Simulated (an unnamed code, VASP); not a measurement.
Two plane-wave programs on ScAl

```xyz
2
Lattice="3.3115 0.0000 0.0000 0.0000 3.3115 0.0000 0.0000 0.0000 3.3115" Properties=species:S:1:pos:R:3 pbc="T T T"
Sc    1.6558    1.6558    1.6558
Al    0.0000    0.0000    0.0000
```

Change from the starting cell: equal strain along all axes, cell held, atoms relaxed: -2.0 %.

Alike in both runs: task single point; functional PBE; k mesh 12 × 12 × 12; occupations gaussian, width 0.1 eV; no spin polarisation.

|  | VASP | unnamed code |
| --- | --- | --- |
| version | VASP 6.6.1 | unnamed code |
| potentials or method | VASP PAW PBE potentials, release 64 (Sc_sv, Al) | scalar-relativistic, plane waves, PAW |
| plane-wave cutoff (eV) | 520 | 420 |
| valence electrons in the cell | 14 | 14 |

```csv
,VASP,unnamed code,unnamed code less VASP
gap on the k mesh at the Fermi level (eV),none,none,-
pressure (GPa),5.3,5.2,-0.11
```

A gap of «none» marks a metal or a gap that the smearing closes.
